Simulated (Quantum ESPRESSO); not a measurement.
# SiC (P6_3mc) in Quantum ESPRESSO: settings compared, part 3 of 3

Quantum ESPRESSO 7.5. Earlier steps stand in the parts before.

## 5. Band structure, optB86b-vdW

Input file pw.in:

```
&CONTROL
  calculation = 'scf'
  prefix = 'pwscf'
  outdir = './tmp'
  pseudo_dir = './pseudo'
  tprnfor = .true.
  tstress = .true.
  disk_io = 'low'
/
&SYSTEM
  ibrav = 0
  nat = 8
  ntyp = 2
  ecutwfc = 82
  nbnd = 24
  input_dft = 'vdw-df-ob86'
  occupations = 'smearing'
  smearing = 'fd'
  degauss = 0.00367493
/
&ELECTRONS
  conv_thr = 1.6d-09
  electron_maxstep = 120
  mixing_beta = 0.5
/
ATOMIC_SPECIES
Si    28.0850 Si.upf
C     12.0110 C.upf
CELL_PARAMETERS angstrom
   3.0756941497    0.0000000000    0.0000000000
  -1.5378470748    2.6636292679    0.0000000000
   0.0000000000    0.0000000000   10.0706464800
ATOMIC_POSITIONS angstrom
Si     0.0000000000    0.0000000000    1.8922178766
Si     0.0000000000    0.0000000000    6.9275411166
Si    -0.0000000001    1.7757528454    4.4093517947
Si     1.5378470750    0.8878764225    9.4446750347
C      0.0000000000    0.0000000000    0.0046330009
C      0.0000000000    0.0000000000    5.0399562409
C     -0.0000000001    1.7757528454    2.5156735737
C      1.5378470750    0.8878764225    7.5509968137
K_POINTS automatic
10 10 3 0 0 0
```

Input file bands.in:

```
&CONTROL
  calculation = 'bands'
  prefix = 'pwscf'
  outdir = './tmp'
  pseudo_dir = './pseudo'
  disk_io = 'low'
  verbosity = 'high'
/
&SYSTEM
  ibrav = 0
  nat = 8
  ntyp = 2
  ecutwfc = 82
  nbnd = 24
  input_dft = 'vdw-df-ob86'
  occupations = 'smearing'
  smearing = 'fd'
  degauss = 0.00367493
/
&ELECTRONS
  conv_thr = 1d-08
  electron_maxstep = 120
  mixing_beta = 0.5
  diago_full_acc = .true.
/
ATOMIC_SPECIES
Si    28.0850 Si.upf
C     12.0110 C.upf
CELL_PARAMETERS angstrom
   3.0756941497    0.0000000000    0.0000000000
  -1.5378470748    2.6636292679    0.0000000000
   0.0000000000    0.0000000000   10.0706464800
ATOMIC_POSITIONS angstrom
Si     0.0000000000    0.0000000000    1.8922178766
Si     0.0000000000    0.0000000000    6.9275411166
Si    -0.0000000001    1.7757528454    4.4093517947
Si     1.5378470750    0.8878764225    9.4446750347
C      0.0000000000    0.0000000000    0.0046330009
C      0.0000000000    0.0000000000    5.0399562409
C     -0.0000000001    1.7757528454    2.5156735737
C      1.5378470750    0.8878764225    7.5509968137
K_POINTS crystal
60
 0.0000000000  0.0000000000  0.0000000000 1
 0.0555555556  0.0000000000  0.0000000000 1
 0.1111111111  0.0000000000  0.0000000000 1
 0.1666666667  0.0000000000  0.0000000000 1
 0.2222222222  0.0000000000  0.0000000000 1
 0.2777777778  0.0000000000  0.0000000000 1
 0.3333333333  0.0000000000  0.0000000000 1
 0.3888888889  0.0000000000  0.0000000000 1
 0.4444444444  0.0000000000  0.0000000000 1
 0.5000000000  0.0000000000  0.0000000000 1
 0.4666666667  0.0666666667  0.0000000000 1
 0.4333333333  0.1333333333  0.0000000000 1
 0.4000000000  0.2000000000  0.0000000000 1
 0.3666666667  0.2666666667  0.0000000000 1
 0.3333333333  0.3333333333  0.0000000000 1
 0.3000000000  0.3000000000  0.0000000000 1
 0.2666666667  0.2666666667  0.0000000000 1
 0.2333333333  0.2333333333  0.0000000000 1
 0.2000000000  0.2000000000  0.0000000000 1
 0.1666666667  0.1666666667  0.0000000000 1
 0.1333333333  0.1333333333  0.0000000000 1
 0.1000000000  0.1000000000  0.0000000000 1
 0.0666666667  0.0666666667  0.0000000000 1
 0.0333333333  0.0333333333  0.0000000000 1
 0.0000000000  0.0000000000  0.0000000000 1
 0.0000000000  0.0000000000  0.2500000000 1
 0.0000000000  0.0000000000  0.5000000000 1
 0.0555555556  0.0000000000  0.5000000000 1
 0.1111111111  0.0000000000  0.5000000000 1
 0.1666666667  0.0000000000  0.5000000000 1
 0.2222222222  0.0000000000  0.5000000000 1
 0.2777777778  0.0000000000  0.5000000000 1
 0.3333333333  0.0000000000  0.5000000000 1
 0.3888888889  0.0000000000  0.5000000000 1
 0.4444444444  0.0000000000  0.5000000000 1
 0.5000000000  0.0000000000  0.5000000000 1
 0.4666666667  0.0666666667  0.5000000000 1
 0.4333333333  0.1333333333  0.5000000000 1
 0.4000000000  0.2000000000  0.5000000000 1
 0.3666666667  0.2666666667  0.5000000000 1
 0.3333333333  0.3333333333  0.5000000000 1
 0.3076923077  0.3076923077  0.5000000000 1
 0.2820512821  0.2820512821  0.5000000000 1
 0.2564102564  0.2564102564  0.5000000000 1
 0.2307692308  0.2307692308  0.5000000000 1
 0.2051282051  0.2051282051  0.5000000000 1
 0.1794871795  0.1794871795  0.5000000000 1
 0.1538461538  0.1538461538  0.5000000000 1
 0.1282051282  0.1282051282  0.5000000000 1
 0.1025641026  0.1025641026  0.5000000000 1
 0.0769230769  0.0769230769  0.5000000000 1
 0.0512820513  0.0512820513  0.5000000000 1
 0.0256410256  0.0256410256  0.5000000000 1
 0.0000000000  0.0000000000  0.5000000000 1
 0.5000000000  0.0000000000  0.5000000000 1
 0.5000000000  0.0000000000  0.2500000000 1
 0.5000000000  0.0000000000  0.0000000000 1
 0.3333333333  0.3333333333  0.0000000000 1
 0.3333333333  0.3333333333  0.2500000000 1
 0.3333333333  0.3333333333  0.5000000000 1
```

Potentials or basis: PseudoDojo 0.4.1 SR PBE standard.

Launch:

```sh
$ OMP_NUM_THREADS=1 pw.x -in pw.in > pw.out
$ OMP_NUM_THREADS=1 pw.x -in bands.in > bands.out
```

pw.out:

```text
This program is part of the open-source Quantum ESPRESSO suite
     for quantum simulation of materials; please cite
         "P. Giannozzi et al., J. Phys.:Condens. Matter 21 395502 (2009);
         "P. Giannozzi et al., J. Phys.:Condens. Matter 29 465901 (2017);
         "P. Giannozzi et al., J. Chem. Phys. 152 154105 (2020);
     in publications or presentations arising from this work. More details at

     IMPORTANT: XC functional enforced from input :
     Exchange-correlation= VDW-DF-OB86
                           (   1   4  24   0   1   0   0)
     Any further DFT definition will be discarded
     Please, verify this is what you really want

     Message from routine setup:
     using ibrav=0 with symmetry is DISCOURAGED, use correct ibrav instead

     G-vector sticks info
     --------------------
     sticks:   dense  smooth     PW     G-vecs:    dense   smooth      PW
     Sum         757     757    211                55837    55837    8561

     Using Slab Decomposition

     bravais-lattice index     =            0
     lattice parameter (alat)  =       5.8122  a.u.
     unit-cell volume          =     556.7637 (a.u.)^3
     number of atoms/cell      =            8
     number of atomic types    =            2
     number of electrons       =        32.00
     number of Kohn-Sham states=           24
     kinetic-energy cutoff     =      82.0000  Ry
     charge density cutoff     =     328.0000  Ry
     scf convergence threshold =      1.6E-09
     mixing beta               =       0.5000
     number of iterations used =            8  plain     mixing
     Exchange-correlation= VDW-DF-OB86
                           (   1   4  24   0   1   0   0)

     celldm(1)=   5.812220  celldm(2)=   0.000000  celldm(3)=   0.000000
     celldm(4)=   0.000000  celldm(5)=   0.000000  celldm(6)=   0.000000

     crystal axes: (cart. coord. in units of alat)
               a(1) = (   1.000000   0.000000   0.000000 )
               a(2) = (  -0.500000   0.866025   0.000000 )
               a(3) = (   0.000000   0.000000   3.274268 )

     reciprocal axes: (cart. coord. in units 2 pi/alat)
               b(1) = (  1.000000  0.577350 -0.000000 )
               b(2) = (  0.000000  1.154701  0.000000 )
               b(3) = (  0.000000 -0.000000  0.305412 )

     PseudoPot. # 1 for Si read from file:
     Si.upf
[... 109 lines left out ...]

     Self-consistent Calculation

     iteration #  1     ecut=    82.00 Ry     beta= 0.50
     Davidson diagonalization with overlap
     ethr =  1.00E-02,  avg # of iterations =  4.2

     total energy              =     -81.88555177 Ry
     estimated scf accuracy    <       1.78222680 Ry
[... 26 lines left out ...]
     total energy              =     -82.32380758 Ry
     estimated scf accuracy    <       0.00023665 Ry

     iteration #  6     ecut=    82.00 Ry     beta= 0.50
     Davidson diagonalization with overlap
     c_bands:  1 eigenvalues not converged
     c_bands:  1 eigenvalues not converged
     ethr =  7.40E-07,  avg # of iterations =  9.1

     total energy              =     -82.32390566 Ry
     estimated scf accuracy    <       0.00034993 Ry

     iteration #  7     ecut=    82.00 Ry     beta= 0.50
     Davidson diagonalization with overlap
     ethr =  7.40E-07,  avg # of iterations =  2.4
[... 25 lines left out ...]
     iteration # 11     ecut=    82.00 Ry     beta= 0.50
     Davidson diagonalization with overlap
     ethr =  1.49E-11,  avg # of iterations =  2.0

     End of self-consistent calculation

          k = 0.0000 0.0000 0.0000 (  6985 PWs)   bands (ev):

    -5.9068  -4.7284  -4.6919  -2.3360   0.9723   5.2075   5.2487   8.4026
     8.4026   8.8632   8.8632   9.0041   9.0041   9.5336   9.5860   9.5860
    14.7417  15.3242  15.9356  15.9611  16.6163  16.6163  16.6384  17.0414
[... 51 lines left out ...]
    -3.1991  -2.8541  -1.6574  -1.0641   1.6928   1.9690   2.7979   3.5759
     4.6866   5.8523   6.5754   6.8765   7.2584   7.8843   7.8875   8.3692
    12.3426  12.4661  13.8784  14.5315  15.2220  16.0631  17.0325  17.3764

          k = 0.0000-0.5774 0.0000 (  6966 PWs)   bands (ev):

    -2.4828  -1.9474  -1.6980  -0.9660   1.0456   1.3467   2.5649   2.9804
     4.6889   5.4998   6.3348   7.1998   7.2272   7.3676   8.0123   8.4659
    11.8483  11.9838  13.8593  14.3829  14.9410  15.3983  16.8238  17.2174

          k = 0.0000-0.5774 0.1018 (  6950 PWs)   bands (ev):

    -2.3986  -2.1715  -1.4491  -1.1283   1.2876   1.5685   2.1888   2.5347
     5.3179   5.8928   6.4396   6.7442   6.9920   7.5011   7.7694   8.2601
    12.1653  12.1945  13.6329  14.2574  15.3366  15.6549  17.1619  17.2320

          k = 0.1000 0.1732 0.0000 (  7009 PWs)   bands (ev):
[... 91 lines left out ...]
    -1.7972  -1.5748  -1.0729  -0.9768   2.0621   2.3316   2.3632   2.8727
     3.8324   4.0164   4.8130   5.1015   6.0246   6.9447   7.1915   7.5286
    13.0269  13.1786  15.3052  16.0784  16.2438  17.0938  18.2132  18.4347

     the Fermi energy is    10.7242 ev

!    total energy              =     -82.32397853 Ry
     estimated scf accuracy    <          3.7E-12 Ry
     smearing contrib. (-TS)   =      -0.00000000 Ry
     internal energy E=F+TS    =     -82.32397853 Ry

     The total energy is F=E-TS. E is the sum of the following terms:
     one-electron contribution =      22.43585353 Ry
     hartree contribution      =       9.42189967 Ry
     xc contribution           =     -30.42846023 Ry
     ewald contribution        =     -83.75327150 Ry

     convergence has been achieved in  11 iterations

     Forces acting on atoms (cartesian axes, Ry/au):

     atom    1 type  1   force =    -0.00000000   -0.00000000   -0.00038684
     atom    2 type  1   force =     0.00000000    0.00000000   -0.00038684
     atom    3 type  1   force =     0.00000000    0.00000000   -0.00022094
     atom    4 type  1   force =    -0.00000000   -0.00000000   -0.00022094
     atom    5 type  2   force =     0.00000000   -0.00000000    0.00025156
     atom    6 type  2   force =     0.00000000    0.00000000    0.00025156
     atom    7 type  2   force =     0.00000000   -0.00000000    0.00035622
     atom    8 type  2   force =    -0.00000000    0.00000000    0.00035622

     Total force =     0.000882     Total SCF correction =     0.000001

     Computing stress (Cartesian axis) and pressure

          total   stress  (Ry/bohr**3)                   (kbar)     P=       36.60
   0.00024893  -0.00000000   0.00000000           36.62       -0.00        0.00
  -0.00000000   0.00024893   0.00000000           -0.00       36.62        0.00
   0.00000000   0.00000000   0.00024850            0.00        0.00       36.56

=------------------------------------------------------------------------------=
   JOB DONE.
=------------------------------------------------------------------------------=
```

It took 5.4 min on 1 thread of INTEL XEON PLATINUM 8581C at 2.30GHz (Emerald Rapids), shared host; peak memory 0.27 GiB.

What came out:

* Free energy: -1120.0748 eV
* Pressure: 3.7 GPa
* Largest force: 0.010 eV/Å
* Band gap on the k mesh: 2.26 eV, indirect (least direct gap 3.38 eV)
* Band gap along the path: 2.26 eV, indirect (least direct gap 3.38 eV)

Forces on the atoms (eV/Å):
```
Si   0.000  0.000 -0.010
Si   0.000  0.000 -0.010
Si   0.000  0.000 -0.006
Si   0.000  0.000 -0.006
C    0.000  0.000  0.006
C    0.000  0.000  0.006
C    0.000  0.000  0.009
C    0.000  0.000  0.009
```

Levels at the corners of the path, in eV from the valence-band top:
| point | band 12 | band 13 | band 14 | band 15 | band 16 | band 17 | band 18 | band 19 | band 20 | band 21 |
| --- | --- | --- | --- | --- | --- | --- | --- | --- | --- | --- |
| Γ | -0.58 | -0.58 | -0.05 | 0.00 | 0.00 | 5.16 | 5.74 | 6.35 | 6.38 | 7.03 |
| M | -2.39 | -2.36 | -2.22 | -1.57 | -1.12 | 2.26 | 2.40 | 4.27 | 4.80 | 5.36 |
| K | -4.37 | -3.98 | -2.86 | -2.86 | -1.67 | 4.01 | 4.01 | 5.25 | 5.63 | 5.63 |
| Γ | -0.58 | -0.58 | -0.05 | 0.00 | 0.00 | 5.16 | 5.74 | 6.35 | 6.38 | 7.03 |
| A | -1.04 | -0.21 | -0.21 | -0.21 | -0.21 | 5.36 | 5.36 | 6.82 | 6.82 | 7.12 |
| L | -3.02 | -2.49 | -2.49 | -1.55 | -1.55 | 2.68 | 2.68 | 4.26 | 4.26 | 6.16 |
| H | -5.02 | -2.75 | -2.75 | -2.45 | -2.45 | 3.28 | 3.28 | 6.74 | 6.74 | 6.75 |
| A | -1.04 | -0.21 | -0.21 | -0.21 | -0.21 | 5.36 | 5.36 | 6.82 | 6.82 | 7.12 |
| L | -3.02 | -2.49 | -2.49 | -1.55 | -1.55 | 2.68 | 2.68 | 4.26 | 4.26 | 6.16 |
| M | -2.39 | -2.36 | -2.22 | -1.57 | -1.12 | 2.26 | 2.40 | 4.27 | 4.80 | 5.36 |
| K | -4.37 | -3.98 | -2.86 | -2.86 | -1.67 | 4.01 | 4.01 | 5.25 | 5.63 | 5.63 |
| H | -5.02 | -2.75 | -2.75 | -2.45 | -2.45 | 3.28 | 3.28 | 6.74 | 6.74 | 6.75 |

Caveat: the potentials were made for another functional, which shifts forces and pressure.

## 6. Overview

```csv
level,gap on the mesh (eV),pressure (GPa),largest force (eV/Å)
vdW-DF-cx,2.19,2.5,0.01
optB88-vdW,2.39,5.5,0.01
optB86b-vdW,2.26,3.7,0.01
```

Alike in all rows: task band structure; potentials or basis PseudoDojo 0.4.1 SR PBE standard; no spin polarisation; cell as given; k mesh 10 × 10 × 3; cutoff (eV) 1116; smearing fermi-dirac 0.05 eV.

On the cell as given the gap runs from 2.19 eV (vdW-DF-cx) to 2.39 eV (optB88-vdW). The pressure there spans 2.5 GPa (vdW-DF-cx) to 5.5 GPa (optB88-vdW); a positive pressure means that this level wants a larger cell, a negative one a smaller.

Caveats: the potentials were made for another functional, which shifts forces and pressure.

Absolute energies hang on the potentials; compare differences alone.
